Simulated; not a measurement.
The system is EuSi2Pd2.

```
Eu Pd Si
1.0
    -2.11839    2.11839    4.97638
     2.11839   -2.11839    4.97638
     2.11839    2.11839   -4.97638
Eu Pd Si
1 2 2
Direct
  0.00000 0.00000 0.00000
  0.75000 0.25000 0.50000
  0.25000 0.75000 0.50000
  0.37845 0.37845 0.00000
  0.62155 0.62155 0.00000
```

The cell is a database's computed one.

Base run:

| Quantity | Value |
| --- | --- |
| Program | unnamed code |
| Functional | PBEsol |
| Potentials or basis | built-in PAW |
| Cutoff | 420 eV (not typed: the program's choice for these potentials) |
| k mesh | 9 × 9 × 9 |
| Occupations | fermi-dirac, width 0.05 eV |
| Spin | collinear spin, random start |
| Starting moments | [1.5, 0.0, 0.0, 0.0, 0.0] μB |

Its results: band gap on the k mesh none (metal or under the smearing width); pressure -3.8 GPa; largest force 0.066 eV/Å.

**Question.** The run is repeated on the same cell with these changes: spin from collinear spin, random start to no spin polarisation. What comes out?

**Answer.** Band gap on the k mesh none (metal or under the smearing width); pressure -7.0 GPa; largest force 0.150 eV/Å.

Caveats: without U or exact exchange the f levels are misplaced, which can close gaps and shift moments and volumes; the PAW data sets come from PBE, with cores solved anew for the run's functional, which leaves a small shift of forces and pressure; spin-orbit coupling is left out, which moves the levels of the heavy elements (some runs).

Run times: of two timed runs behind this (PBEsol single point; inputs of 5 atoms), the shorter took 7.7 s of wall time and the longer 32 s, on 2 threads of Arm Neoverse V2. Launch command: `dft run input.yaml --threads 2 --pin off --max-ram 5632MiB --backend cpu --events-out ev --progress --plain --runs-dir out`. The hosts were shared, so the times are rough. The program was a development build.
